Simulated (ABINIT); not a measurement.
**Ta2C in ABINIT: the effect of functional**

The system is Ta2C.

```
Ta C
1.0
     3.10590    0.00000    0.00000
    -1.55295    2.68979    0.00000
     0.00000    0.00000    4.94640
Ta C
2 1
Cartesian
  1.5530 0.8966 3.6999
  0.0000 1.7932 1.2465
  0.0000 0.0000 0.0000
```

Alike in all runs:

```yaml
Program: ABINIT 10.8.3 (patched build)
Task: single point
Potentials_or_basis: JTH PAW PBE v2.0
Cutoff: 626 eV
k_mesh: 10 × 10 × 6
Occupations: fermi-dirac, width 0.05 eV
Spin: no spin polarisation
```

```csv
functional,pressure (GPa),largest force (eV/Å)
PBE,3.7,0.22
LDA,-8.3,0.11
PBEsol,?,?
RPBE,7.4,0.33
BLYP,12.2,0.54
AM05,-4.5,0.04
r2SCAN,1.9,0.30
SCAN,-3.9,0.19
revPBE,6.4,0.30
PW91,3.7,0.24
WC,-2.1,0.09
```

Question: What does the run with functional PBEsol give?

Answer: Pressure -3.2 GPa; largest force 0.04 eV/Å.

Caveats: the PAW data sets were made with another functional, which shifts forces and pressure a little (some runs).

Timing: 11 timed runs behind this (inputs of 3 atoms) needed 85 s to 5.1 min of wall time each (median 95 s), on one thread of Arm Neoverse V1. Among them: LDA single point, 85 s; r2SCAN single point, 5.1 min. This isn't a like-for-like benchmark. The hosts were shared with other jobs.
